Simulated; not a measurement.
The system is SrC2.

```
Sr C
1.0
    -2.05715    2.05715    3.38300
     2.05715   -2.05715    3.38300
     2.05715    2.05715   -3.38300
Sr C
1 2
Direct
  0.00000 0.00000 0.00000
  0.58800 0.58800 0.00000
  0.41200 0.41200 0.00000
```

Base run:

| Item | Value |
| --- | --- |
| Program | unnamed code |
| Functional | PBEsol |
| Potentials or basis | all-electron LAPW, scalar-relativistic |
| Cutoff | 687 eV |
| Density cutoff | 2747 eV |
| Basis error allowed | 0.002 eV/atom |
| k mesh | 9 × 9 × 9 |
| Occupations | fermi-dirac, width 0.05 eV |
| Spin | no spin polarisation |

Its results: band gap on the k mesh 1.85 eV, indirect (least direct gap 2.62 eV); pressure 5.0 GPa; largest force 6.593 eV/Å.

Question: The run is repeated on the same cell with these changes: functional from PBEsol to LDA. What comes out?

Answer: Band gap on the k mesh 1.82 eV, indirect (least direct gap 2.58 eV); pressure 2.5 GPa; largest force 5.996 eV/Å.

LDA binds more tightly than PBEsol, so the same cell stands under less pressure.

Caveats: forces of over 1 eV/Å show positions far from the minimum, so gaps and moduli don't describe the material at rest.

A k mesh can miss the band edges.

Not every run made on this cell is shown here.

Wall times with 3 atoms in the input: PBEsol band structure, 62 s; LDA band structure, 63 s. They ran on 2 threads of Intel Xeon Platinum 8375C (Ice Lake). Launch command: `dft run input.yaml --threads 2 --pin off --max-ram 8192MiB --backend cpu --events-out ev --progress --plain --runs-dir out`. This isn't a like-for-like benchmark. The hosts were shared, and the program was a development build.
